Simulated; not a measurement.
Single points with PBE, PAW, spin-restricted, at the geometries given.

Question: Which of them gave these results: no gap, pressure 2.8 GPa, largest force 0.02 eV/Å, largest positive Bader charge +1.23 e?
A.
LaMgAu (420 eV, 5×5×8 mesh on the cell that ran, as a rule the primitive one, fermi-dirac 0.1 eV)
```
La Mg Au
1.0
     7.75844    0.00000    0.00000
    -3.87922    6.71901    0.00000
     0.00000    0.00000    4.23334
La Mg Au
3 3 3
Cartesian
  4.5347 0.0000 0.0000
  1.6119 2.7918 0.0000
  -2.2674 3.9272 0.0000
  1.8543 0.0000 2.1167
  2.9521 5.1132 2.1167
  -0.9271 1.6058 2.1167
  -0.0004 4.4796 2.1167
  3.8796 2.2394 2.1167
  0.0000 0.0000 0.0000
```
B.
CsGeI3 (420 eV, 4×4×4 mesh on the cell that ran, as a rule the primitive one, fermi-dirac 0.1 eV)
Space group R3m:H (No. 160). a = 8.417 Å, b = 8.417 Å, c = 10.685 Å, α = 90.00°, β = 90.00°, γ = 120.00°
```json
{"atom": "I", "site": "9b", "symmetry": ".m", "x": "0.1694", "y": "0.8306", "z": "0.3375"}
{"atom": "Cs", "site": "3a", "symmetry": "3m", "x": "0.3333", "y": "0.6667", "z": "0.6767"}
{"atom": "Ge", "site": "3a", "symmetry": "3m", "x": "0.3333", "y": "0.6667", "z": "0.2061"}
```
C.
YGe2Rh2 (420 eV, 11×11×11 mesh on the cell that ran, as a rule the primitive one, gaussian 0.0326 eV)
```
Y Ge Rh
1.0
    -2.04203    2.04203    5.07993
     2.04203   -2.04203    5.07993
     2.04203    2.04203   -5.07993
Y Ge Rh
1 2 2
Direct
  0.00000 0.00000 0.00000
  0.37800 0.37800 0.00000
  0.62200 0.62200 0.00000
  0.75000 0.25000 0.50000
  0.25000 0.75000 0.50000
```

Answer: A. The others gave YGe2Rh2: no gap, 7.5 GPa; CsGeI3: gap 0.87 eV, 0.7 GPa.

Origins: LaMgAu, a database entry at a rescaled volume; YGe2Rh2, a database entry at a rescaled volume; CsGeI3, a database entry at a rescaled volume. Caveats for one or more cells: no spin-orbit coupling, which can shift this gap by tenths of an eV.

Timing: 3 timed runs behind this (inputs of 5 to 9 atoms) took 63 s to 2 min of wall time each, on one thread (processor not recorded). The program was a development build.
